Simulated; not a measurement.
Crystal: TiP.

```
Ti P
1.0
     4.23391    0.00000    0.00000
    -2.11696    3.66667    0.00000
     0.00000    0.00000    4.87092
Ti P
2 2
Direct
  0.33333 0.66667 0.25000
  0.66667 0.33333 0.75000
  0.66667 0.33333 0.25000
  0.33333 0.66667 0.75000
```

The cell comes from a database or a generator and needn't be the stable form of this composition.

| Quantity | Value |
| --- | --- |
| Program | unnamed code |
| Task | single point |
| Functional | PBEsol |
| Potentials or basis | built-in PAW |
| Cutoff | 420 eV (not typed: the program's choice for these potentials) |
| k mesh | 7 × 7 × 6 |
| Occupations | fermi-dirac, width 0.05 eV |
| Spin | no spin polarisation |

On this cell: pressure -3.5 GPa; largest force under 0.003 eV/Å; band gap on the k mesh none (metal or under the smearing width).

The same run follows on a disturbed copy (atoms moved at random, drawn with an rms of 0.05 Å):

```
Ti P
1.0
     4.23391    0.00000    0.00000
    -2.11696    3.66667    0.00000
     0.00000    0.00000    4.87092
Ti P
2 2
Direct
  0.33613 0.66988 0.23484
  0.66454 0.33241 0.74728
  0.67269 0.34385 0.25306
  0.32375 0.66626 0.75241
```

Q: What changes?

A: The energy (extrapolated to zero smearing) moves by +15.7 meV/atom; pressure -3.2 GPa; largest force 1.062 eV/Å; band gap on the k mesh none (metal or under the smearing width).

Forces in eV/Å, atoms in the order of the input:
```
Ti  -0.090  0.147  1.048
Ti  -0.204  0.080  0.498
P   -0.035 -0.274 -0.546
P    0.329  0.047 -1.000
```

Stress tensor (GPa, compression positive):
```
-2.43  0.74  0.06
 0.74 -3.68 -0.09
 0.06 -0.09 -3.46
```

Caveats: the PAW data sets come from PBE, with cores solved anew for the run's functional, which leaves a small shift of forces and pressure.

Of two timed runs behind this (PBEsol single point; inputs of 4 atoms), the shorter needed 2.8 s of wall time and the longer 17 s, on one thread of Intel Xeon at 2.3 GHz. Launch command: `dft run input.yaml --threads 1 --pin off --max-ram 3584MiB --backend cpu --events-out ev --progress --plain --runs-dir out`. The hosts were shared, so the times are rough. The program was a development build.
